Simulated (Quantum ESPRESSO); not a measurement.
Runs of Quantum ESPRESSO 7.5 on CdO (Monteponite). Symmetry: Fm-3m, No. 225, cubic system. Conventional cell: a = 4.699 Å, b = 4.699 Å, c = 4.699 Å, α = 90.00°, β = 90.00°, γ = 90.00°. Around Cd (site symmetry m-3m) lie 6 O at 2.35 Å. O (site symmetry m-3m) has 6 Cd at 2.35 Å as nearest neighbours. 

| level | k mesh | SCF threshold | symmetry | form of the LDA correlation | gap on the mesh (eV) | pressure (GPa) |
| --- | --- | --- | --- | --- | --- | --- |
| EV93PW91 | 10 × 10 × 10 | 4e-10 Ry | - | - | 0.22 | 28.9 |
| r2SCAN | 8 × 8 × 8 | 1e-08 Ry | off | - | none | 0.0 |
| AM05 | 10 × 10 × 10 | 4e-10 Ry | - | - | none | 0.1 |
| LDA | 10 × 10 × 10 | 4e-10 Ry | - | PZ81 | none | -6.8 |
| RPBE | 10 × 10 × 10 | 4e-10 Ry | - | - | none | (a) |

Alike in all rows: task band structure; potentials or basis SG15 PBE 1.2; no spin polarisation; cell as given; cutoff (eV) 1197; smearing fermi-dirac 0.05 eV.

Task: Fill in the values left out.

Result: (a) 11.3.

Caveats: the potentials were made for another functional, which shifts forces and pressure; the potentials were made for a functional far from this one (some runs); the pressure on the cell as given is tens of GPa (some runs).

A k mesh can miss the band edges, and the runs leave out spin-orbit coupling on Cd.

A gap of «none» marks a metal or a gap under the smearing width.

Wall times with 2 atoms in the input: AM05 band structure, 74 s on one thread; LDA band structure, 76 s on one thread; RPBE band structure, 77 s on one thread; EV93PW91 band structure, 80 s on one thread; r2SCAN band structure, 6.8 min on 2 MPI ranks. They ran on Arm Neoverse V1. Each time covers all that its run computed. The hosts were shared, so the times are rough.
